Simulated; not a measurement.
**TlBr (Fm-3m)**

Computed with DFT PBE+D3(BJ), scalar-relativistic, plane waves, PAW.

Settings: cutoff 420 eV, Γ-centred mesh 8×8×8 on the computed 2-atom cell, Gaussian smearing of 0.02 eV; no spin polarisation.

The structure is relaxed at this level of theory with its symmetry kept. This rock-salt form isn't the usual stable structure of the compound.

```
CELL_PARAMETERS angstrom
0.00000 3.38876 3.38876
3.38876 0.00000 3.38876
3.38876 3.38876 0.00000
ATOMIC_POSITIONS crystal
Tl 0.00000 0.00000 0.00000
Br 0.50000 0.50000 0.50000
```

```json
{
  "Space group": "Fm-3m (No. 225)",
  "Volume per atom": "262.6 bohr³",
  "Kohn–Sham band gap": "2.31 eV, direct at L",
  "Löwdin character of the top 1 eV of the valence band": "Br 4p 73 %, Tl 6s 22 %",
  "Löwdin character of the lowest 1 eV of the conduction band": "Tl 6p 81 %, Br 4s 9 %",
  "Electron masses at the edge by Cartesian direction of the standard setting (m_e; degenerate bands sorted by energy; no spin-orbit coupling)": "x: 0.34; y: 0.34; z: 0.34",
  "Hole masses at the edge by Cartesian direction of the standard setting (m_e; degenerate bands sorted by energy; no spin-orbit coupling)": "x: 0.46; y: 0.46; z: 0.46",
  "Electronic dielectric constant xx, yy, zz of the standard setting (independent particles)": "5.2, 5.2, 5.2",
  "Bader charges (e)": "Tl (1 in the cell) 0.66, Br (1 in the cell) -0.66"
}
```

Spin-orbit coupling is left out, which matters for the bands of heavy elements. An atom lies near a switch of its D3 coefficient C6 between reference coordination numbers, so the dispersion energy changes steeply there and can make or shift the minimum.

Time and hardware: 12 of the runs behind this (inputs of 2 atoms) needed 4.5 to 56 s of wall time each (median 5.7 s), on one thread of Intel Xeon Platinum 8488C (Sapphire Rapids). Of these: PBE+D3(BJ) single point (8 runs), 4.5 to 38 s each; PBE+D3(BJ) cell relaxation, 28 s. The times give a sense of scale, and aren't a controlled comparison. The hosts were shared, and the program was a development build.
